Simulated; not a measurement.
**TePb: tetragonal deformation path**

These are results of an electronic-structure code, DFT r2SCAN, scalar-relativistic, plane waves, PAW, not measurements. Cutoff 500 eV, Γ-centred 8×8×8 k-points, Gaussian smearing of 0.05 eV. Spin–orbit coupling is left out, which matters for the heavy elements here. No spin polarisation. Energies are free energies at this smearing, counted from the undisturbed cell; pressure is positive in compression.

The undisturbed cell (as given, not relaxed at this level; it stands at 1.7 GPa):

```
Te Pb
1.0
     0.00000    3.22700    3.22700
     3.22700    0.00000    3.22700
     3.22700    3.22700    0.00000
Te Pb
1 1
Direct
  0.50000 0.50000 0.50000
  0.00000 0.00000 0.00000
```

At fixed volume and fractional coordinates, lengths along (0.000, 0.000, 1.000) are scaled against those across it; ρ is that ratio over its starting value.

| ρ | ΔE (meV/atom) | pressure (GPa) | gap on the mesh (eV) |
| --- | --- | --- | --- |
| 0.650 | 2027.1 | 25.2 | 0.00 |
| 0.707 | 1283.5 | 16.1 | 0.00 |
| 0.780 | 664.3 | 8.9 | 0.00 |
| 0.850 | 287.3 | 5.8 | 0.08 |
| 0.920 | 68.9 | 2.8 | 0.62 |
| 0.960 | 15.6 | 2.0 | 0.90 |
| 1.000 | 0.0 | 1.7 | 1.01 |
| 1.050 | 20.0 | 2.0 | 0.86 |
| 1.100 | 72.2 | 2.9 | 0.57 |
| 1.200 | 239.2 | 5.8 | 0.06 |
| 1.300 | 449.8 | 9.3 | 0.00 |
| 1.414 | 726.4 | 13.4 | 0.00 |
| 1.500 | 944.9 | 15.9 | 0.00 |

Where the gap reads zero the k-mesh, chosen for the insulator, is on the coarse side.

Cost: 13 runs of about 2.6 core-minutes in all, on Arm Neoverse V1 (shared hosts).